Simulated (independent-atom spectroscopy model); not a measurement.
**Simulated characterisation of MgCr₂O₄**

Density 4.424 g/cm³ (from a cell in the Crystallography Open Database); formula mass 192 g/mol; mass fractions Mg 12.6 %, Cr 54.1 %, O 33.3 %.

**Electron-excited X-ray lines.** Line intensities are computed for a thin foil, without absorption or detector efficiency. Only a fixed set of main lines is modelled (Kα, Kβ; from Sc Lℓ, Lη, Lα, Lβ1-4,6,15, Lγ1-3; from Gd Mα and Mβ, which are rough), and Siegbahn partners within 80 eV are merged at their weighted mean. Lines under 0.5 % are left out.

Conditions: 80 keV beam, spectrum up to 40 keV.

Peaks as energy (keV) (assignment, relative intensity): 0.500 (Cr Lℓ, 8.2), 0.510 (Cr Lη, 2.4), 0.525 (O Kα1,2, 100.0), 0.572 (Cr Lα1,2, 51.5), 0.581 (Cr Lβ1, 16.1), 0.652 (Cr Lβ3,4, 3.6), 1.254 (Mg Kα1,2, 36.2), 5.412 (Cr Kα1,2, 86.4), 5.947 (Cr Kβ1,3, 11.1).

**Electron mean free paths.** Calculated: TPP-2M for λ, Dirac partial waves of free atoms for elastic scattering, and the effective attenuation length L = λ(1 − 0.738 ω), ω being the single-scattering albedo. The TPP-2M gap parameter is set to 0, which shortens the paths if the solid is an insulator. Both formulas are extrapolated above 2 keV.

TPP-2M valence count per formula unit: 38; free-electron plasmon energy 26.9 eV.

| energy (eV) | inelastic λ (nm) | elastic (nm) | transport (nm) | albedo | attenuation length (nm) |
| --- | --- | --- | --- | --- | --- |
| 200 | 0.710 | 0.413 | 1.02 | 0.411 | 0.495 |
| 300 | 0.891 | 0.521 | 1.61 | 0.356 | 0.657 |
| 665 | 1.52 | 0.844 | 4.52 | 0.252 | 1.24 |
| 868 | 1.85 | 1.00 | 6.60 | 0.219 | 1.55 |
| 1000 | 2.06 | 1.10 | 8.07 | 0.203 | 1.75 |
| 2000 | 3.53 | 1.77 | 23.0 | 0.133 | 3.19 |
| 3000 | 4.90 | 2.38 | 43.6 | 0.101 | 4.54 |
| 5000 | 7.47 | 3.52 | 99.9 | 0.070 | 7.09 |

**Photoelectron survey.** Simulated survey. Each area is atoms × Dirac-Hartree-Slater cross section × dipole angular factor (unpolarised light) × TPP-2M mean free path, with flat transmission and tabulated elemental binding energies, so there are no chemical shifts. The TPP-2M gap parameter is set to 0, which shortens the paths if the solid is an insulator. Listed are full shells bound by more than 14 eV, with kinetic energy above 150 eV and area above 1 % of the strongest (a doublet is listed only if both partners pass the cuts on binding and kinetic energy, and then whole if its stronger partner passes 1 %); Auger lines and the 2s levels of N, O and F are left out, and shallow levels are bands in real solids.

Conditions: photon energy 1253.6 eV, 54.7° between source and analyser.

| binding energy (eV) | assignment | relative intensity |
| --- | --- | --- |
| 42.2 | Cr 3p | 22.9 |
| 49.3 | Mg 2p | 3.7 |
| 74.1 | Cr 3s | 10.3 |
| 88.6 | Mg 2s | 5.3 |
| 532.0 | O 1s | 79.0 |
| 574.1 | Cr 2p3/2 | 100.0 |
| 583.8 | Cr 2p1/2 | 51.1 |
| 696.0 | Cr 2s | 38.4 |

**Photon attenuation.** Calculated by the mixture rule from the Elam, Ravel and Sieber tables (narrow beam).

| hν (keV) | μ/ρ (cm²/g) | half-value layer (mm) | photo (%) | coherent (%) | incoherent (%) |
| --- | --- | --- | --- | --- | --- |
| 6.23 | 294.2 | 0.00533 | 99.6 | 0.4 | 0.0 |
| 8.048 | 142.2 | 0.0110 | 99.3 | 0.6 | 0.1 |
| 11.8 | 51.40 | 0.0305 | 98.6 | 1.2 | 0.2 |
| 50 | 0.9514 | 1.65 | 77.1 | 7.5 | 15.4 |
| 61.5 | 0.5842 | 2.68 | 66.6 | 8.6 | 24.8 |
| 80 | 0.3458 | 4.53 | 49.9 | 9.2 | 40.8 |
| 100 | 0.2442 | 6.42 | 35.4 | 8.7 | 55.9 |
| 122.1 | 0.1924 | 8.14 | 24.1 | 7.6 | 68.2 |
| 150 | 0.1596 | 9.82 | 15.4 | 6.3 | 78.4 |
| 661.7 | 0.07459 | 21.0 | 0.5 | 0.7 | 98.8 |
